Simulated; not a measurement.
Crystal: TiAu.

```
CELL_PARAMETERS angstrom
3.25400 0.00000 0.00000
0.00000 3.25400 0.00000
0.00000 0.00000 3.25400
ATOMIC_POSITIONS crystal
Au 0.00000 0.00000 0.00000
Ti 0.50000 0.50000 0.50000
```

Measurements of this composition are mostly on another form, of space group No. 51.

```yaml
Program: an electronic-structure code
Task: single point
Functional: PBEsol
Potentials_or_basis: built-in PAW
Cutoff: "420 eV (not typed: the program's choice for these potentials)"
k_mesh: 8 × 8 × 8
Occupations: fermi-dirac, width 0.05 eV
Spin: no spin polarisation
```

On this cell: pressure -5.0 GPa; largest force zero by symmetry; band gap on the k mesh none (metal or under the smearing width).

The same run follows on a disturbed copy (atoms moved at random, drawn with an rms of 0.05 Å):

```
Au Ti
1.0
     3.25400    0.00000    0.00000
     0.00000    3.25400    0.00000
     0.00000    0.00000    3.25400
Au Ti
1 1
Direct
  0.00425 0.98622 0.00739
  0.50773 0.50290 0.50176
```

Question: What does the disturbed cell give?

Answer: The energy (extrapolated to zero smearing) moves by +2.0 meV/atom; pressure -4.8 GPa; largest force 0.136 eV/Å; band gap on the k mesh none (metal or under the smearing width).

Forces in eV/Å, atoms in the order of the input:
```
Au   0.027  0.126 -0.044
Ti  -0.027 -0.126  0.044
```

Stress tensor (GPa, compression positive):
```
-4.84  0.03 -0.01
 0.03 -4.85 -0.05
-0.01 -0.05 -4.84
```

Caveats: the PAW data sets come from PBE, with cores solved anew for the run's functional, which leaves a small shift of forces and pressure.

Cost: of two timed runs behind this (PBEsol single point; inputs of 2 atoms), the shorter needed 2.3 s of wall time and the longer 12 s, on one thread of Intel Xeon at 2.3 GHz. Launch command: `dft run input.yaml --threads 1 --pin off --max-ram 3584MiB --backend cpu --events-out ev --progress --plain --runs-dir out`. The hosts were shared with other jobs. The program was a development build.
